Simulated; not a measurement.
Settings and field gradients in Li2S with potassium replacing Li

Cell: a supercell of Li2S (antifluorite type, Fm-3m) built from a COD entry (the entry's cell lengths or inner coordinates differ somewhat from later room-temperature determinations), with all atoms left at the host's positions.

```cif
data_KLi15S8
_symmetry_space_group_name_H-M 'F-43m'
_symmetry_Int_Tables_number 216
_cell_length_a 11.3780
_cell_length_b 11.3780
_cell_length_c 11.3780
_cell_angle_alpha 90.000
_cell_angle_beta 90.000
_cell_angle_gamma 90.000
loop_
_atom_site_label
_atom_site_type_symbol
_atom_site_symmetry_multiplicity
_atom_site_Wyckoff_symbol
_atom_site_fract_x
_atom_site_fract_y
_atom_site_fract_z
K K 4 a 0.5000 0.0000 0.5000
Li2 Li 24 g 0.7500 0.0000 0.7500
Li8 Li 4 b 0.0000 0.5000 0.0000
Li9 Li 4 d 0.7500 0.7500 0.7500
Li10 Li 24 f 0.0000 0.7500 0.0000
Li16 Li 4 c 0.2500 0.2500 0.2500
S17 S 16 e 0.3750 0.1250 0.3750
S20 S 16 e 0.8750 0.8750 0.6250
```

One atom of each set is listed; the run and its k-mesh use a cell of 24 atoms with edges of 8.05, 8.05, 8.05 Å.

Reference run. The numbers come from a DFT calculation (PBE, plane waves and PAW, scalar-relativistic, 420 eV cutoff, Γ-centred 3×3×3 k-points, Fermi–Dirac smearing 0.01 eV).

It gives V_zz (10²¹ V/m²) S17 -5.26 (η 0.00), among others. Each of these runs changes the input as listed (caps on SCF iterations aside):

A. total_charge: not typed → -1; scf.algorithm: not typed → density_mixing; scf.n_extra_bands: not typed → 32
B. hamiltonian.dispersion: not typed → d3bjatm; scf.convergence.dr2_threshold: not typed → 1e-06

Problem. How does each run end, and how far do the gradients move?

Solution. 

```csv
run,S17 V_zz (η),"largest change of a gradient tensor, all atoms",note
A,-5.33 (0.00),0.10,converged; cell charge -1 on a uniform background; no gap left; odd number of electrons without spin polarisation
B,-5.26 (0.00),0.00,converged
```

Run A moves them most, on S20 (V_zz from 0.014 to -0.089); against its own size the tensor moves most on S17 among sites above 0.3 (by 0.08, V_zz from -5.26 to -5.33).

Run A changes total_charge, scf.n_extra_bands together, so the table can't tell their shares apart.

On the reference run: The defect repeats with the cell of 24 atoms, so it feels its images: sites between two images don't show the values beside a lone defect, and zeros or small values of η there can come from the images' arrangement. The cell keeps the host's lattice, where the PBE pressure is 5 GPa. The neighbours have not yet relaxed around the defect (largest force 2.9 eV/Å), so a real crystal will differ.

Timing: 3 timed runs behind this (inputs of 24 atoms) took 16 to 20 s of wall time each, on one thread of Arm Neoverse V2. Launch command: `dft run input.yaml --threads 1 --pin off --max-ram 2560MiB --backend cpu --events-out ev --progress --plain --runs-dir out`. The machines were shared with other jobs. The program was a development build.
